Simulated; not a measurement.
A crystal relaxed with r2SCAN+rVV10 has space group C2/m (No. 12) and a = 5.962 Å, b = 10.329 Å, c = 5.976 Å, β = 108.3°.

```json
{"atom": "Xx", "site": "4g", "x": "0.5000", "y": "0.3334", "z": "0.0000"}
{"atom": "Cl", "site": "8j", "x": "0.2470", "y": "0.3255", "z": "0.2310"}
{"atom": "Cl", "site": "4i", "x": "0.7766", "y": "0.0000", "z": "0.7671"}
```

The r2SCAN gap is indirect, 1.80 eV (Y to k = (0.427, 0.427, -0.370)), below the direct gap of 1.87 eV at Y. With HSE06 the valence top lies at Y and the conduction bottom at k = (0.427, 0.427, -0.370), 3.08 eV higher; the smallest vertical gap, at Y, is 3.13 eV. Meshes: r2SCAN 6×6×4, HSE06 4×4×4. r2SCAN's ε∞ is 5.7 along x and y, 3.8 along z.

Question: Which element is Xx?
A. Ir
B. Co
C. Rh

Answer: C. Xx is Rh: an 8-atom cell of RhCl3 (C2/m) from a materials database. Rh is surrounded by 6 Cl at 2.34–2.35 Å; Cl is surrounded by 2 Rh at 2.34 Å; Cl is surrounded by 2 Rh at 2.35 Å.

The values are computed, spin-unpolarised, and not measurements.

The runs are scalar-relativistic, without spin-orbit coupling.

Where an edge lies off the special points, it is a point of the mesh or the k point where a search put PBE's edge or least direct gap, reused for the other functionals, whose own edges may lie a little apart.

Coordinates of k points refer to the reciprocal vectors of the primitive cell of the runs.

The meshes of the hybrids are coarse, so their gaps aren't converged to the digits shown.

Timing: 7 timed runs behind this (inputs of 8 atoms) took 11 s to 4.3 min of wall time each (median 76 s), on 4 threads of Intel Xeon Platinum 8375C (Ice Lake). Of these: PBE band structure, 11 s; r2SCAN single point, 16 s; r2SCAN+rVV10 relaxation, 76 s; HSE06 single point, 4.1 min. This isn't a like-for-like benchmark. The hosts were shared, and the program was a development build.
